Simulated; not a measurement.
**An inverse problem**

Cell vectors (Å):

```
 1.7947  1.0362  5.0619
-1.7947  1.0362  5.0619
 0.0000 -2.0724  5.0619
```

```json
{"atom": "X", "a": "0.7884", "b": "0.7884", "c": "0.7884"}
{"atom": "X", "a": "0.2116", "b": "0.2116", "c": "0.2116"}
```

Theory: r²SCAN, all-electron LAPW, scalar-relativistic. k mesh 8×8×8, fine mesh 12×12×12, fixed occupations, lines of 0.25 eV.

Independent-particle optical response of a crystal from Kohn-Sham bands on the fine mesh, no local fields or excitons; Cartesian axes as in the cell vectors.

* Fine mesh: 12, 12, 12
* Line width: 0.25 eV
* Further gaussian width: 0.3 eV

```csv
photon energy (eV),dielectric imag xx
0.8,0
1.6,0.67
2.4,5.35
3.2,18.49
4,22.28
4.8,14.84
5.6,9.97
6.4,4.94
7.2,2.51
8,2.15
8.8,2.29
9.6,1.54
10.4,1.24
11.2,1.2
12,1.04
12.8,0.74
13.6,0.51
14.4,0.42
15.2,0.38
16,0.3
16.8,0.3
17.6,0.27
18.4,0.19
19.2,0.14
20,0.12
```

All X atoms are one element. Which one was computed?

As; the crystal is As (R-3m).

Keep in mind: semilocal gaps are low, and what follows the gap (onsets, screening, light masses) shifts with it; no dispersion correction, so the spacing and stiffness between layers or molecules are poor; spectra summed at the mesh points alone; narrow gap on a mesh point, low-energy response too large; no spin-orbit coupling on heavy atoms.

Time and hardware: the r2SCAN band structure behind this (2 atoms in its input) took 82 s of wall time on one thread of Intel Xeon 6975P-C (Granite Rapids), with a peak memory of 0.62 GiB. Command: `dft run input.yaml --threads 1 --pin off --max-ram 3072MiB --backend cpu --events-out ev --progress --plain --runs-dir out`. The host was shared, and the program was a development build.
